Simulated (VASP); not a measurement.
Na4SeS:

```
Na Se S
1.0
     4.69253    0.00000    0.00000
     0.00000    4.69253    0.00000
     0.00000    0.00000    6.65051
Na Se S
4 1 1
Direct
  0.50000 0.00000 0.75658
  0.00000 0.50000 0.24342
  0.50000 0.00000 0.24342
  0.00000 0.50000 0.75658
  0.50000 0.50000 0.50000
  0.00000 0.00000 0.00000
```

The cell comes from a database or a generator and needn't be the stable form of this composition.

```yaml
Program: VASP 6.6.1
Task: relaxation of cell and atoms
Functional: PBE
Potentials_or_basis: VASP PAW PBE potentials, release 64 (Na_pv, Se, S)
Cutoff: 600 eV
k_mesh: 6 × 6 × 4
Occupations: gaussian, width 0.02 eV
Spin: no spin polarisation
```

At the start: pressure 0.9 GPa; volume 24.41 Å³/atom.

Question: Where does the relaxation end?

Answer: Over 5 steps the energy falls by 2.2 meV/atom and the volume is 25.22 Å³/atom (+3.3 %); space group P4/mmm (No. 123, to 0.05 Å).

Step by step:
| step | energy change (eV) | largest force (eV/Å) | pressure (GPa) | volume (Å³) |
| --- | --- | --- | --- | --- |
| 1 | 0.0000 | 0.0253 | 0.90 | 146.44 |
| 2 | -0.0111 | 0.0158 | 0.32 | 149.38 |
| 3 | -0.0128 | 0.0091 | -0.08 | 151.62 |
| 4 | -0.0129 | 0.0105 | 0.04 | 151.20 |
| 5 | -0.0129 | 0.0093 | -0.04 | 151.35 |

Final structure:
```xyz
6
Lattice="4.7444 0.0000 0.0000 0.0000 4.7444 0.0000 0.0000 0.0000 6.7238" Properties=species:S:1:pos:R:3 pbc="T T T"
Na    2.3722    0.0000    5.0891
Na    0.0000    2.3722    1.6347
Na    2.3722    0.0000    1.6347
Na    4.7444    2.3722    5.0891
Se    2.3722    2.3722    3.3619
S     0.0000    0.0000    0.0000
```

The PBE cell relaxation behind this (6 atoms in its input) took 6.2 min on one MPI rank of Intel Xeon Platinum 8488C (Sapphire Rapids). The command was `mpirun -np 1 vasp_std > vasp.out`. The host was shared, so the time is rough.
